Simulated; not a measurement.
# Settings and field gradients in RbAlH8N4

Cell: a computed structure from the Materials Project (it need not be an observed phase).

Space group P4/n:1 (No. 85); a = 7.9792, c = 5.1341 Å.

```
site  Wyckoff  site symmetry       x       y       z
  Rb       2c            4..  0.0000  0.5000  0.6240
  Al       2a           -4..  0.5000  0.5000  0.0000
  H5       8g              1  0.2144  0.5267  0.1406
  H6       8g              1  0.4597  0.3299  0.6045
   N       8g              1  0.4721  0.6837  0.7731
```

One atom of each set is listed.

Reference run. Level of theory: DFT, PBE, plane waves and PAW, scalar-relativistic, 420 eV cutoff, Γ-centred 4×4×6 k-points, Fermi–Dirac smearing 0.02 eV.

It gives V_zz (10²¹ V/m²) N -6.87 (η 0.79), H5 3.80 (η 0.11), Rb 2.23 (η 0.00), among others. Each of these runs changes the input as listed (caps on SCF iterations aside):

A. scf.lower_state_search: not typed → light; basis.ecutwfc: not typed → 51.4 Ry
B. kpoints.mp_grid.grid: [4, 4, 6] → [0, 4, 6]

Q: Which of these changes matter for the gradients?

A: 

```tsv
run	N V_zz (η)	H5 V_zz (η)	Rb V_zz (η)	largest change of a gradient tensor, all atoms	note
A	-6.87 (0.79)	3.77 (0.12)	2.23 (0.00)	0.03	converged
B	–	–	–	–	refused: invalid value for `kpoints.mp_grid.grid`: each dimension must be in 1..=255
```

Run A moves a gradient tensor by up to 0.03, on H5 (V_zz from 3.80 to 3.77); against its own size the tensor moves most on H6 among sites above 0.3 (by 0.03, V_zz from 3.50 to 3.47). Run B holds a mesh with a zero.

In run A the shift comes from basis.ecutwfc: the other keys steer the path to self-consistency or leave the density as it is.

On the reference run: Without spin–orbit coupling (the program notes it for Rb) the gradients can shift by some per cent, and by up to a factor of two, as the program warns.
